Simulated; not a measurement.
## SiS$_{2}$: pressure against volume

SiS$_{2}$, I-42d, a = 5.554 Å, c = 8.697 Å. The structure is a COD entry; whether it is the stable form wasn't checked. The program: r2SCAN, PAW, 500 eV, Γ-centred 6×6×6 mesh on 6 atoms, Gaussian smearing 0.02 eV; no spin polarisation. Shape and atoms are relaxed at each volume; pressure is positive in compression.

| V (Å³/atom) | P (GPa) |
| --- | --- |
| 19.672 | 4.69 |
| 20.343 | 3.24 |
| 21.013 | 2.00 |
| 21.684 | 0.97 |
| 22.355 | -0.01 |
| 23.025 | -0.80 |
| 23.696 | -1.47 |
| 24.590 | ? |

Q: Take V0 = 22.355 Å³/atom, count pressures from its P0 = -0.01 GPa, fit the third-order Birch–Murnaghan form to the other rows, and predict the missing pressure.

A: With the Eulerian strain f = ½[(V0/V)^(2/3) − 1] and y = (P − P0)/[3f(1 + 2f)^(5/2)], the form is the line y = B0 + 1.5 B0 (B0′ − 4) f. Rows (f, y): 0.04449, 28.5; 0.03245, 28.5; 0.02107, 28.7; 0.01026, 30.3; -0.00975, 28.4; -0.01905, 28.2. Means f = 0.01325, y = 28.767; Σ(Δf)² = 0.002987, ΣΔfΔy = 0.008180; the slope is their ratio. y = 28.73 + 2.739 f GPa, so B0 = 28.7 GPa and B0′ = 4 + 2 × (2.739)/(3 × 28.73) = 4.06. At V = 24.590, f = -0.03078, y = 28.65 and P = -2.27 GPa. The run gave -2.20 GPa, so the fit is 0.07 GPa too low, within twice the rms miss on the fitted rows (0.04 GPa). The form still works here, 22 % of the fitted range beyond its end. With a term in f² added B0′ becomes 4.70, so this figure hangs on the form.

Wall time of the runs with 6 atoms in the input, where recorded: r2SCAN fixed-volume relaxation (7 runs), 37 to 66 s each; r2SCAN cell relaxation, 63 s. They ran on 2 threads of Arm Neoverse V1 or virtual AMD Turin (Zen 5). Each time covers all that its run computed. The hosts were shared, so the times are rough. The program was a development build.
